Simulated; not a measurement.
## Ba2YCu3O7 single point

The input, for the program (plane waves, PAW):

```yaml
crystal:
  lattice:
    - [3.85985256, 0.0, 0.0]
    - [0.0, 3.92563517, 0.0]
    - [0.0, 0.0, 11.79863095]
  atoms:
    - { symbol: Ba, position: [0.5, 0.5, 0.1839] }
    - { symbol: Ba, position: [0.5, 0.5, 0.8161] }
    - { symbol: "Y", position: [0.5, 0.5, 0.5] }
    - { symbol: Cu, position: [0.0, 0.0, 0.0] }
    - { symbol: Cu, position: [0.0, 0.0, 0.3547] }
    - { symbol: Cu, position: [0.0, 0.0, 0.6453] }
    - { symbol: O, position: [0.0, 0.0, 0.1581] }
    - { symbol: O, position: [0.0, 0.0, 0.8419] }
    - { symbol: O, position: [0.5, 0.0, 0.3779] }
    - { symbol: O, position: [0.5, 0.0, 0.6221] }
    - { symbol: O, position: [0.0, 0.5, 0.3776] }
    - { symbol: O, position: [0.0, 0.5, 0.6224] }
    - { symbol: O, position: [0.0, 0.5, 0.0] }
  symmetry: { tolerance: 0.0003 }
kpoints:
  mp_grid: { grid: [9, 9, 3], shift: [0, 0, 0] }
  band_path:
    path:
      - [0.0, 0.0, 0.0]
      - [0.5, 0.0, 0.0]
      - [0.5, 0.5, 0.0]
      - [0.0, 0.5, 0.0]
      - [0.0, 0.0, 0.0]
      - [0.0, 0.0, 0.5]
      - [0.5, 0.0, 0.5]
      - [0.5, 0.5, 0.5]
      - [0.0, 0.5, 0.5]
      - [0.0, 0.0, 0.5]
      - [0.5, 0.0, 0.0]
    npoints: 7
magnetization:
  spin_polarized: false
scf:
  occupations: { method: fermi_dirac, width: 0.026 }
  lower_state_search: "off"
  max_iter: 200
hamiltonian:
  pseudopotentials: { kind: paw }
  xc: r2scan
basis:
  ecutwfc: 500
  fft_grid_basis: typed
output:
  forces: true
  stress: true
  eigenvalues: true
  populations: true
  elf: true
  write_potential: true
  volumetric_format: npy
  dos:
    e_range: [-12, 8]
    de: 0.05
    projected: { site_lists: { Ba: [Ba], Cu: [Cu], O: [O], "Y": ["Y"] } }
checkpoint:
  read: saved_state
```

Launched with:

```sh
dft run input.yaml --threads 1 --pin off --max-ram 2560MiB --backend cpu --events-out ev --progress --plain --runs-dir out
```

The saved state is an earlier solution for the same cell, perhaps on another mesh. 

Excerpt of what it printed:

```
SCF iter   1: F=-39670.6953 eV  Δρ=6.01e-3  dr2=1.42e-1  dr2_τ=1.36e-2
SCF iter   2: F=-39670.8154 eV  Δρ=2.68e-3  dr2=9.78e-3  dr2_τ=3.16e-4
SCF iter   3: F=-39670.8162 eV  Δρ=2.04e-3  dr2=7.60e-3  dr2_τ=2.13e-4  defer=253
SCF iter   4: F=-39670.8227 eV  Δρ=7.31e-4  dr2=6.53e-4  dr2_τ=1.66e-5  defer=258
SCF iter   5: F=-39670.8232 eV  Δρ=2.61e-4  dr2=1.29e-4  dr2_τ=4.78e-6  defer=258
SCF iter   6: F=-39670.8233 eV  Δρ=1.22e-4  dr2=2.04e-5  dr2_τ=6.30e-7  defer=258
SCF iter   7: F=-39670.8232 eV  Δρ=8.56e-5  dr2=1.15e-5  dr2_τ=1.09e-7  defer=258
SCF iter   8: F=-39670.8232 eV  Δρ=1.59e-5  dr2=6.00e-7  dr2_τ=3.64e-8  defer=258
SCF iter   9: F=-39670.8232 eV  Δρ=6.97e-6  dr2=6.60e-8  dr2_τ=4.31e-9
Free energy (F): -39670.8232 eV
Harris-Foulkes:  -39670.8232 eV  (|F-HF|=5.44e-8)
Internal energy: -39670.8156 eV  (E = F + TS)
E sigma→0 (E₀):  -39670.8194 eV
Entropy (-TS):   -0.0076 eV (-0.584 meV/atom)
Fermi energy:    10.0006 eV
--- Forces (eV/Å), atoms counted from 1 ---
  atom   1  Ba     0.0000     0.0000    -0.1958
  atom   2  Ba     0.0000     0.0000     0.1958
  atom   3  Y      0.0000     0.0000     0.0000
  atom   4  Cu     0.0000     0.0000     0.0000
  atom   5  Cu     0.0000     0.0000     0.0667
  atom   6  Cu     0.0000     0.0000    -0.0667
  atom   7  O      0.0000     0.0000    -0.0715
  atom   8  O      0.0000     0.0000     0.0715
  atom   9  O      0.0000     0.0000     0.1125
  atom  10  O      0.0000     0.0000    -0.1125
  atom  11  O      0.0000     0.0000     0.1150
  atom  12  O      0.0000     0.0000    -0.1150
  atom  13  O      0.0000     0.0000     0.0000
--- Stress (GPa, compression-positive) ---
       -5.0386       0.0000       0.0000
        0.0000      -5.7987       0.0000
        0.0000       0.0000      -4.3122
  P = ⅓ Tr σ = -5.0498 GPa (-50.498 kbar)
--- Löwdin populations: 13 sites ---
  site symbol       q [e]
     0     Ba      8.2426
     1     Ba      8.2426
     2      Y      9.8752
     3     Cu     17.8762
     4     Cu     17.8705
     5     Cu     17.8705
     6      O      7.1437
     7      O      7.1437
     8      O      6.9082
     9      O      6.9082
    10      O      6.9046
    11      O      6.9046
    12      O      7.0438
  spilling = 0.0082 (of n_electrons = 130.0000)
```

Origin: a database entry at a rescaled volume. Caveats: many states at the Fermi level without spin polarisation, so a magnetic state may lie lower.

Cost: 88 s on 1 thread of Intel(R) Xeon(R) 6975P-C (Granite Rapids) (shared host), peak memory 1.4 GiB (start from a saved density).
